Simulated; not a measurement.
# HfC: one cell under several functionals

Aim: hold the geometry of HfC and change the functional (PBEsol, r²SCAN, PBE), with LAPW and PAW, to see how pressure and electronic structure move. Some runs scale the volume too.

Program: an electronic-structure code. Level of theory: DFT, scalar-relativistic, functionals as named in each step. These are calculated values, not measurements.

### Step 1. Starting point

The structure is cubic, space group Fm-3m (No. 225). The conventional cell has a = 4.634 Å, b = 4.634 Å, c = 4.634 Å, α = 90.00°, β = 90.00°, γ = 90.00°. Hf (site symmetry m-3m) has 6 C at 2.32 Å as nearest neighbours. C (site symmetry m-3m) has 6 Hf at 2.32 Å as nearest neighbours.

Coordinates:

```cif
data_structure
_symmetry_space_group_name_H-M 'Fm-3m'
_symmetry_Int_Tables_number 225
_cell_length_a 4.6343
_cell_length_b 4.6343
_cell_length_c 4.6343
_cell_angle_alpha 90.000
_cell_angle_beta 90.000
_cell_angle_gamma 90.000
_cell_volume 99.53
loop_
_atom_site_label
_atom_site_type_symbol
_atom_site_symmetry_multiplicity
_atom_site_Wyckoff_symbol
_atom_site_fract_x
_atom_site_fract_y
_atom_site_fract_z
_atom_site_occupancy
Hf1 Hf 4 a 0.00000 0.00000 0.00000 1
C1 C 4 b 0.50000 0.00000 0.00000 1
```

The file gives the conventional cell by its symmetry; the runs use the cell typed in the input.

Atoms are numbered in the order of the input: Hf1, C2.

### Step 2. PBEsol, LAPW

input.yaml

```yaml
crystal:
  lattice:
    - [0.0, 2.3171388429, 2.3171388429]
    - [2.3171388429, 0.0, 2.3171388429]
    - [2.3171388429, 2.3171388429, 0.0]
  atoms:
    - { symbol: Hf, position: [0.0, 0.0, 0.0] }
    - { symbol: C, position: [0.5, 0.5, 0.5] }
kpoints:
  mp_grid: { grid: [14, 14, 14] }
  band_path:
    path:
      - [0.0, 0.0, 0.0]
      - [0.5, 0.0, 0.5]
      - [0.625, 0.25, 0.625]
      - [0.375, 0.375, 0.75]
      - [0.0, 0.0, 0.0]
      - [0.5, 0.5, 0.5]
      - [0.5, 0.25, 0.75]
      - [0.5, 0.0, 0.5]
    npoints: 5
scf:
  occupations: { method: fermi_dirac, width: 0.05 }
hamiltonian:
  xc: pbesol
  pseudopotentials: { kind: all_electron, lapw: { basis_error: 0.0005 } }
output:
  forces: true
  stress: true
  eigenvalues: true
```

The log of the run (excerpt; [...] marks lines left out):

```text
LAPW: plane waves up to 9.306 Å⁻¹, error target 5.0e-4 eV per atom; small_component_spin mean_spin; C in spheres of 0.955 Å, 6 of its electrons in bands, Dirac shells []; Hf in spheres of 1.362 Å, 42 of its electrons in bands, Dirac shells []
[...]
Pseudopotentials: kind: all_electron
Pseudopotential: Hf, LAPW, valence charge 42, Koelling and Harmon's equation, gaussian nucleus
Pseudopotential: C, LAPW, valence charge 6, Koelling and Harmon's equation, gaussian nucleus
Functional definition: PBEsol
[...]
Crystal: 2 atoms, lattice volume = 24.882 Å³
Basis set: ecut = 329.97707708375845 eV, 331 PW (Γ), exchange–correlation at level 2
Bands: 29, of which v1, the nominal top of the filled ones, is band 24 counted from 1 (23 counted from 0)
Symmetry: 48 space group operations
Space group: Fm-3m (ITA 225), of the structure as read, at distance tolerance 2.9e-5 Å
k-points: 104 of 2744
[...]
SCF iter   1: F=—  HF=-411163.413121 eV  |F-HF|=—  |Δ(HF+E_count)|=         —  Δρ=1.25e-1  dr2=5.49e0  ethr=1.14e-2  ⟨swp⟩=2.0  Hψ=17994  notcnv=0
[...]
the basis was enlarged: its passes take 411.2 KiB over the memory plan, 1 of 1 planned eigensolver slots
[...]
SCF iter  10: F=-411161.533996 eV  HF=-411161.533996 eV  |F-HF|=3.30e-8  |Δ(HF+E_count)|=   1.22e-7  Δρ=1.17e-5  dr2=3.75e-8  ethr=1.16e-9  ⟨swp⟩=2.4  Hψ=9156  notcnv=0
[...]
NSCF: frozen V_eff on 36 k-points
SCF converged after 10 iterations
Free energy (F): -411161.533996 eV
[...]
E sigma→0 (E₀):  -411161.532680 eV
Entropy (-TS):   -0.002632 eV (-1.316 meV/atom)
Fermi energy:    20.535642 eV
[...]
--- Forces (eV/Å), atoms counted from 1 ---
  atom   1  Hf    -0.00000000     0.00000000    -0.00000000
  atom   2  C      0.00000000    -0.00000000     0.00000000
[...]
--- Stress (GPa, compression-positive) ---
       -4.221719      -0.000000       0.000000
       -0.000000      -4.221719       0.000000
        0.000000       0.000000      -4.221719
  P = ⅓ Tr σ = -4.2217 GPa (-42.217 kbar)
--- Band table (eV; the first three rows and the last of 104) ---
[...]
```

It took 17 s on 1 thread, shared host.

Read from it: pressure -4.22 GPa; no gap.

### Step 3. PBEsol, PAW

input.yaml, as its differences from that of step 2:

```diff
@@ -25,3 +25,3 @@
   xc: pbesol
-  pseudopotentials: { kind: all_electron, lapw: { basis_error: 0.0005 } }
+  pseudopotentials: { kind: paw }
 output:
@@ -30 +30,2 @@
   eigenvalues: true
+  efg: { contact_densities: true }
```

The log of the run (excerpt; [...] marks lines left out):

```text
Hf: output.efg is read without spin–orbit coupling, which moves field gradients at and beside such atoms by some per cent and up to a factor of two; PAW files take it under magnetization.noncollinear and magnetization.spin_orbit
[...]
Pseudopotentials: kind: paw
Pseudopotential: Hf, paw, valence charge 26, recommended cutoff 420 eV (normal)
Pseudopotential: C, paw, valence charge 4, recommended cutoff 420 eV (normal)
Functional definition: PBEsol
[...]
Crystal: 2 atoms, lattice volume = 24.882 Å³
Basis set: ecut = 420 eV, 531 PW (Γ), exchange–correlation on 48×48×48 points (8 copies of the dense FFT grid, shifted against one another)
Bands: 19, of which v1, the nominal top of the filled ones, is band 15 counted from 1 (14 counted from 0)
Symmetry: 48 space group operations
Space group: Fm-3m (ITA 225), of the structure as read, at distance tolerance 2.9e-5 Å
k-points: 104 of 2744
[...]
  atom   1  Hf     0.00000000     0.00000000    -0.00000000
  atom   2  C      0.00000000     0.00000000    -0.00000000
[...]
--- Stress (GPa, compression-positive) ---
       -4.267927       0.000000       0.000000
       -0.000000      -4.267927      -0.000000
       -0.000000       0.000000      -4.267927
  P = ⅓ Tr σ = -4.2679 GPa (-42.679 kbar)
--- PAW observables at the nuclei: V_zz in 10²¹ V/m², potentials from the cell's mean, atoms counted from 1 ---
  atom   1  Hf V_zz =    +0.000000   η = 0.0000   by run symmetry: forbidden
            electrostatic potential = -14184.899207 V   contact ρ = 7519034.693987 e/Å³
  atom   2  C  V_zz =    +0.000000   η = 0.0000   by run symmetry: forbidden
            electrostatic potential = -427.400298 V   contact ρ = 862.029431 e/Å³
--- Band table (eV; the first three rows and the last of 104) ---
  k-point 0: bands = ["-40.8296", "-9.2863", "-9.2863", "-9.2863", "7.8395", "9.1988", "9.2066", "9.2066", "9.2066", "9.2919", "9.2919", "9.2919", "21.2755", "21.2755", "21.2755", "21.5143", "21.5143", "21.5143", "23.5597"]
[...]
```

Wall time 4.4 s (1 thread, shared host).

Read from it: pressure -4.27 GPa; no gap.

### Step 4. r²SCAN, LAPW

input.yaml, as its differences from that of step 3:

```diff
@@ -24,4 +24,4 @@
 hamiltonian:
-  xc: pbesol
-  pseudopotentials: { kind: paw }
+  xc: r2scan
+  pseudopotentials: { kind: all_electron, lapw: { basis_error: 0.0005 } }
 output:
@@ -30,2 +30 @@
   eigenvalues: true
-  efg: { contact_densities: true }
```

The log of the run (excerpt; [...] marks lines left out):

```text
LAPW: plane waves up to 9.309 Å⁻¹, error target 5.0e-4 eV per atom; small_component_spin mean_spin; C in spheres of 0.955 Å, 6 of its electrons in bands, Dirac shells []; Hf in spheres of 1.362 Å, 42 of its electrons in bands, Dirac shells []
[...]
Pseudopotentials: kind: all_electron
Pseudopotential: Hf, LAPW, valence charge 42, Koelling and Harmon's equation, gaussian nucleus
Pseudopotential: C, LAPW, valence charge 6, Koelling and Harmon's equation, gaussian nucleus
Functional definition: r2SCAN
[...]
Crystal: 2 atoms, lattice volume = 24.882 Å³
Basis set: ecut = 330.170405458107 eV, 331 PW (Γ), exchange–correlation at level 3
Bands: 29, of which v1, the nominal top of the filled ones, is band 24 counted from 1 (23 counted from 0)
Symmetry: 48 space group operations
Space group: Fm-3m (ITA 225), of the structure as read, at distance tolerance 2.9e-5 Å
k-points: 104 of 2744
[...]
the basis was enlarged: its passes take 6.9 MiB over the memory plan, 1 of 1 planned eigensolver slots
[...]
SCF iter  10: F=-411334.462628 eV  HF=-411334.462628 eV  |F-HF|=1.09e-7  |Δ(HF+E_count)|=   4.24e-7  Δρ=1.79e-5  dr2=7.82e-8  dr2_τ=9.48e-8  ethr=9.01e-10  ⟨swp⟩=3.0  Hψ=9317  notcnv=0
[...]
NSCF: frozen V_eff on 36 k-points
SCF converged after 10 iterations
Free energy (F): -411334.462628 eV
[...]
E sigma→0 (E₀):  -411334.461443 eV
Entropy (-TS):   -0.002370 eV (-1.185 meV/atom)
Fermi energy:    20.650293 eV
[...]
--- Forces (eV/Å), atoms counted from 1 ---
  atom   1  Hf     0.00000000    -0.00000000    -0.00000000
  atom   2  C      0.00000000    -0.00000000     0.00000000
[...]
--- Stress (GPa, compression-positive) ---
        1.045255       0.000000       0.000000
        0.000000       1.045255       0.000000
        0.000000       0.000000       1.045255
  P = ⅓ Tr σ = 1.0453 GPa (10.453 kbar)
--- Band table (eV; the first three rows and the last of 104) ---
[...]
```

Wall time 22 s (1 thread, shared host).

Read from it: pressure 1.05 GPa; no gap.

### Step 5. r²SCAN, PAW

input.yaml, as its differences from that of step 4:

```diff
@@ -25,3 +25,3 @@
   xc: r2scan
-  pseudopotentials: { kind: all_electron, lapw: { basis_error: 0.0005 } }
+  pseudopotentials: { kind: paw }
 output:
@@ -30 +30,2 @@
   eigenvalues: true
+  efg: { contact_densities: true }
```

The log of the run (excerpt; [...] marks lines left out):

```text
Hf: output.efg is read without spin–orbit coupling, which moves field gradients at and beside such atoms by some per cent and up to a factor of two; PAW files take it under magnetization.noncollinear and magnetization.spin_orbit
[...]
Pseudopotentials: kind: paw
Pseudopotential: Hf, paw, valence charge 26, recommended cutoff 500 eV (meta_gga)
Pseudopotential: C, paw, valence charge 4, recommended cutoff 500 eV (meta_gga)
Functional definition: r2SCAN
[...]
Crystal: 2 atoms, lattice volume = 24.882 Å³
Basis set: ecut = 500 eV, 609 PW (Γ), exchange–correlation on 96×96×96 points (64 copies of the dense FFT grid, shifted against one another)
Bands: 19, of which v1, the nominal top of the filled ones, is band 15 counted from 1 (14 counted from 0)
Symmetry: 48 space group operations
Space group: Fm-3m (ITA 225), of the structure as read, at distance tolerance 2.9e-5 Å
k-points: 104 of 2744
[...]
  atom   1  Hf    -0.00000000     0.00000000    -0.00000000
  atom   2  C      0.00000000    -0.00000000     0.00000000
[...]
--- Stress (GPa, compression-positive) ---
        1.003353       0.000000       0.000000
        0.000000       1.003353       0.000000
       -0.000000       0.000000       1.003353
  P = ⅓ Tr σ = 1.0034 GPa (10.034 kbar)
--- PAW observables at the nuclei: V_zz in 10²¹ V/m², potentials from the cell's mean, atoms counted from 1 ---
  atom   1  Hf V_zz =    -0.000000   η = 0.0000   by run symmetry: forbidden
            electrostatic potential = -14185.897050 V   contact ρ = 7525038.047217 e/Å³
  atom   2  C  V_zz =    +0.000000   η = 0.0000   by run symmetry: forbidden
            electrostatic potential = -427.737920 V   contact ρ = 866.745493 e/Å³
--- Band table (eV; the first three rows and the last of 104) ---
  k-point 0: bands = ["-42.5926", "-10.3742", "-10.3742", "-10.3742", "7.1936", "8.9844", "8.9844", "8.9844", "8.9870", "9.0773", "9.0773", "9.0773", "21.3572", "21.3572", "21.3572", "21.9011", "21.9011", "21.9011", "23.8521"]
[...]
```

Wall time 5.8 s (1 thread, shared host).

Result: pressure 1.00 GPa; no gap.

### Step 6. r²SCAN, LAPW, volume × 0.96

input.yaml

```yaml
crystal:
  lattice:
    - [0.0, 2.2858223169, 2.2858223169]
    - [2.2858223169, 0.0, 2.2858223169]
    - [2.2858223169, 2.2858223169, 0.0]
  atoms:
    - { symbol: Hf, position: [0.0, 0.0, 0.0] }
    - { symbol: C, position: [0.5, 0.5, 0.5] }
kpoints:
  mp_grid: { grid: [14, 14, 14] }
scf:
  occupations: { method: fermi_dirac, width: 0.05 }
hamiltonian:
  xc: r2scan
  pseudopotentials: { kind: all_electron, lapw: { basis_error: 0.0005 } }
output:
  forces: true
  stress: true
  eigenvalues: true
```

The log of the run (excerpt; [...] marks lines left out):

```text
LAPW: plane waves up to 9.450 Å⁻¹, error target 5.0e-4 eV per atom; small_component_spin mean_spin; C in spheres of 0.940 Å, 6 of its electrons in bands, Dirac shells []; Hf in spheres of 1.346 Å, 42 of its electrons in bands, Dirac shells []
[...]
Pseudopotentials: kind: all_electron
Pseudopotential: Hf, LAPW, valence charge 42, Koelling and Harmon's equation, gaussian nucleus
Pseudopotential: C, LAPW, valence charge 6, Koelling and Harmon's equation, gaussian nucleus
Functional definition: r2SCAN
[...]
Crystal: 2 atoms, lattice volume = 23.887 Å³
Basis set: ecut = 340.2397781367144 eV, 331 PW (Γ), exchange–correlation at level 3
Bands: 29, of which v1, the nominal top of the filled ones, is band 24 counted from 1 (23 counted from 0)
Symmetry: 48 space group operations
Space group: Fm-3m (ITA 225), of the structure as read, at distance tolerance 2.9e-5 Å
k-points: 104 of 2744
[...]
the basis was enlarged: its passes take 6.7 MiB over the memory plan, 1 of 1 planned eigensolver slots
[...]
SCF iter  11: F=-411334.423169 eV  HF=-411334.423169 eV  |F-HF|=6.81e-9  |Δ(HF+E_count)|=   1.57e-7  Δρ=4.29e-6  dr2=3.27e-9  dr2_τ=3.36e-10  ethr=1.73e-10  ⟨swp⟩=3.0  Hψ=9399  notcnv=0
[...]
SCF converged after 11 iterations
Free energy (F): -411334.423169 eV
[...]
E sigma→0 (E₀):  -411334.422071 eV
Entropy (-TS):   -0.002195 eV (-1.098 meV/atom)
Fermi energy:    21.579959 eV
[...]
--- Forces (eV/Å), atoms counted from 1 ---
  atom   1  Hf     0.00000000     0.00000000     0.00000000
  atom   2  C      0.00000000     0.00000000     0.00000000
[...]
--- Stress (GPa, compression-positive) ---
       12.020282       0.000000      -0.000000
        0.000000      12.020282      -0.000000
       -0.000000      -0.000000      12.020282
  P = ⅓ Tr σ = 12.0203 GPa (120.203 kbar)
--- Band table (eV; the first three rows and the last of 104) ---
[...]
```

Wall time 20 s (1 thread, shared host).

Result: pressure 12.02 GPa; no gap.

### Step 7. r²SCAN, PAW, volume × 0.96

input.yaml, as its differences from that of step 6:

```diff
@@ -14,3 +14,3 @@
   xc: r2scan
-  pseudopotentials: { kind: all_electron, lapw: { basis_error: 0.0005 } }
+  pseudopotentials: { kind: paw }
 output:
@@ -19 +19,2 @@
   eigenvalues: true
+  efg: { contact_densities: true }
```

The log of the run (excerpt; [...] marks lines left out):

```text
Hf: output.efg is read without spin–orbit coupling, which moves field gradients at and beside such atoms by some per cent and up to a factor of two; PAW files take it under magnetization.noncollinear and magnetization.spin_orbit
[...]
Pseudopotentials: kind: paw
Pseudopotential: Hf, paw, valence charge 26, recommended cutoff 500 eV (meta_gga)
Pseudopotential: C, paw, valence charge 4, recommended cutoff 500 eV (meta_gga)
Functional definition: r2SCAN
[...]
Crystal: 2 atoms, lattice volume = 23.887 Å³
Basis set: ecut = 500 eV, 609 PW (Γ), exchange–correlation on 96×96×96 points (64 copies of the dense FFT grid, shifted against one another)
Bands: 19, of which v1, the nominal top of the filled ones, is band 15 counted from 1 (14 counted from 0)
Symmetry: 48 space group operations
Space group: Fm-3m (ITA 225), of the structure as read, at distance tolerance 2.9e-5 Å
k-points: 104 of 2744
[...]
  atom   1  Hf    -0.00000000    -0.00000000    -0.00000000
  atom   2  C      0.00000000    -0.00000000    -0.00000000
[...]
--- Stress (GPa, compression-positive) ---
       11.970864      -0.000000       0.000000
       -0.000000      11.970864       0.000000
        0.000000      -0.000000      11.970864
  P = ⅓ Tr σ = 11.9709 GPa (119.709 kbar)
--- PAW observables at the nuclei: V_zz in 10²¹ V/m², potentials from the cell's mean, atoms counted from 1 ---
  atom   1  Hf V_zz =    -0.000000   η = 0.0000   by run symmetry: forbidden
            electrostatic potential = -14187.033928 V   contact ρ = 7525045.651455 e/Å³
  atom   2  C  V_zz =    +0.000000   η = 0.0000   by run symmetry: forbidden
            electrostatic potential = -428.815403 V   contact ρ = 866.827876 e/Å³
--- Band table (eV; the first three rows and the last of 104) ---
  k-point 0: bands = ["-41.5103", "-9.2811", "-9.2811", "-9.2811", "7.8935", "10.0707", "10.0707", "10.0707", "10.0794", "10.1809", "10.1809", "10.1809", "22.3008", "22.3008", "22.3008", "22.8193", "22.8193", "22.8193", "24.8870"]
[...]
```

Run time: 5.3 s. Hardware: 1 thread, shared host.

In short: pressure 11.97 GPa; no gap.

### Step 8. PBE, LAPW

input.yaml

```yaml
crystal:
  lattice:
    - [0.0, 2.3171388429, 2.3171388429]
    - [2.3171388429, 0.0, 2.3171388429]
    - [2.3171388429, 2.3171388429, 0.0]
  atoms:
    - { symbol: Hf, position: [0.0, 0.0, 0.0] }
    - { symbol: C, position: [0.5, 0.5, 0.5] }
kpoints:
  mp_grid: { grid: [14, 14, 14] }
  band_path:
    path:
      - [0.0, 0.0, 0.0]
      - [0.5, 0.0, 0.5]
      - [0.625, 0.25, 0.625]
      - [0.375, 0.375, 0.75]
      - [0.0, 0.0, 0.0]
      - [0.5, 0.5, 0.5]
      - [0.5, 0.25, 0.75]
      - [0.5, 0.0, 0.5]
    npoints: 5
scf:
  occupations: { method: fermi_dirac, width: 0.05 }
hamiltonian:
  xc: pbe
  pseudopotentials: { kind: all_electron, lapw: { basis_error: 0.0005 } }
output:
  forces: true
  stress: true
  eigenvalues: true
```

The log of the run (excerpt; [...] marks lines left out):

```text
LAPW: plane waves up to 9.309 Å⁻¹, error target 5.0e-4 eV per atom; small_component_spin mean_spin; C in spheres of 0.955 Å, 6 of its electrons in bands, Dirac shells []; Hf in spheres of 1.362 Å, 42 of its electrons in bands, Dirac shells []
[...]
Pseudopotentials: kind: all_electron
Pseudopotential: Hf, LAPW, valence charge 42, Koelling and Harmon's equation, gaussian nucleus
Pseudopotential: C, LAPW, valence charge 6, Koelling and Harmon's equation, gaussian nucleus
Functional definition: PBE
[...]
Crystal: 2 atoms, lattice volume = 24.882 Å³
Basis set: ecut = 330.170405458107 eV, 331 PW (Γ), exchange–correlation at level 2
Bands: 29, of which v1, the nominal top of the filled ones, is band 24 counted from 1 (23 counted from 0)
Symmetry: 48 space group operations
Space group: Fm-3m (ITA 225), of the structure as read, at distance tolerance 2.9e-5 Å
k-points: 104 of 2744
[...]
the basis was enlarged: its passes take 796.6 KiB over the memory plan, 1 of 1 planned eigensolver slots
[...]
SCF iter  10: F=-411288.943104 eV  HF=-411288.943104 eV  |F-HF|=2.21e-8  |Δ(HF+E_count)|=   2.22e-8  Δρ=1.28e-5  dr2=4.15e-8  ethr=1.43e-9  ⟨swp⟩=2.4  Hψ=9162  notcnv=0
[...]
NSCF: frozen V_eff on 36 k-points
SCF converged after 10 iterations
Free energy (F): -411288.943104 eV
[...]
E sigma→0 (E₀):  -411288.941803 eV
Entropy (-TS):   -0.002601 eV (-1.301 meV/atom)
Fermi energy:    20.684420 eV
[...]
--- Forces (eV/Å), atoms counted from 1 ---
  atom   1  Hf     0.00000000    -0.00000000    -0.00000000
  atom   2  C      0.00000000     0.00000000     0.00000000
[...]
--- Stress (GPa, compression-positive) ---
        2.663848      -0.000000       0.000000
       -0.000000       2.663848      -0.000000
        0.000000      -0.000000       2.663848
  P = ⅓ Tr σ = 2.6638 GPa (26.638 kbar)
--- Band table (eV; the first three rows and the last of 104) ---
[...]
```

Wall time 18 s (1 thread, shared host).

Read from it: pressure 2.66 GPa; no gap.

### Step 9. PBE, PAW

input.yaml, as its differences from that of step 8:

```diff
@@ -25,3 +25,3 @@
   xc: pbe
-  pseudopotentials: { kind: all_electron, lapw: { basis_error: 0.0005 } }
+  pseudopotentials: { kind: paw }
 output:
@@ -30 +30,2 @@
   eigenvalues: true
+  efg: { contact_densities: true }
```

The log of the run (excerpt; [...] marks lines left out):

```text
Hf: output.efg is read without spin–orbit coupling, which moves field gradients at and beside such atoms by some per cent and up to a factor of two; PAW files take it under magnetization.noncollinear and magnetization.spin_orbit
[...]
Pseudopotentials: kind: paw
Pseudopotential: Hf, paw, valence charge 26, recommended cutoff 420 eV (normal)
Pseudopotential: C, paw, valence charge 4, recommended cutoff 420 eV (normal)
Functional definition: PBE
[...]
Crystal: 2 atoms, lattice volume = 24.882 Å³
Basis set: ecut = 420 eV, 531 PW (Γ), exchange–correlation on 48×48×48 points (8 copies of the dense FFT grid, shifted against one another)
Bands: 19, of which v1, the nominal top of the filled ones, is band 15 counted from 1 (14 counted from 0)
Symmetry: 48 space group operations
Space group: Fm-3m (ITA 225), of the structure as read, at distance tolerance 2.9e-5 Å
k-points: 104 of 2744
[...]
  atom   1  Hf    -0.00000000    -0.00000000    -0.00000000
  atom   2  C      0.00000000    -0.00000000     0.00000000
[...]
--- Stress (GPa, compression-positive) ---
        2.612170      -0.000000      -0.000000
        0.000000       2.612170      -0.000000
        0.000000      -0.000000       2.612170
  P = ⅓ Tr σ = 2.6122 GPa (26.122 kbar)
--- PAW observables at the nuclei: V_zz in 10²¹ V/m², potentials from the cell's mean, atoms counted from 1 ---
  atom   1  Hf V_zz =    +0.000000   η = 0.0000   by run symmetry: forbidden
            electrostatic potential = -14184.908553 V   contact ρ = 7528572.289110 e/Å³
  atom   2  C  V_zz =    -0.000000   η = 0.0000   by run symmetry: forbidden
            electrostatic potential = -427.826978 V   contact ρ = 869.124890 e/Å³
--- Band table (eV; the first three rows and the last of 104) ---
  k-point 0: bands = ["-40.7351", "-9.1877", "-9.1877", "-9.1877", "7.9683", "9.3041", "9.3114", "9.3114", "9.3114", "9.3960", "9.3960", "9.3960", "21.3999", "21.3999", "21.3999", "21.7152", "21.7152", "21.7152", "23.7434"]
[...]
```

It took 3.7 s on 1 thread, shared host.

Result: pressure 2.61 GPa; no gap.

### Step 10. Comparison

| run | pressure (GPa) | SCF cycles, all passes |
| --- | --- | --- |
| PBEsol, LAPW | -4.22 | 10 |
| PBEsol, PAW | -4.27 | 7 |
| r²SCAN, LAPW | 1.05 | 10 |
| r²SCAN, PAW | 1.00 | 7 |
| r²SCAN, LAPW, volume × 0.96 | 12.02 | 11 |
| r²SCAN, PAW, volume × 0.96 | 11.97 | 8 |
| PBE, LAPW | 2.66 | 10 |
| PBE, PAW | 2.61 | 6 |

### Step 11. Outcome

```
                             quantity      value
              pressure, PBEsol (LAPW)  -4.22 GPa
              pressure, r²SCAN (LAPW)   1.05 GPa
                 pressure, PBE (LAPW)   2.66 GPa
pressure, r²SCAN, LAPW, volume × 0.96  12.02 GPa
```

What this shows: At the same cell the pressure rises in the order PBEsol (-4.2 GPa) < r²SCAN (1.0 GPa) < PBE (2.7 GPa) (LAPW): the lower it is, the smaller the cell that the functional wants. A straight line through the two r²SCAN volumes puts zero pressure near 12.49 Å³/atom. Over the pairs set side by side here (PBEsol, r²SCAN, r²SCAN, PBE), PAW stays within 0.05 GPa of LAPW. Spin-orbit coupling is left out, though the cell holds Hf; in elements this heavy it can shift bands and gaps by tenths of an eV.
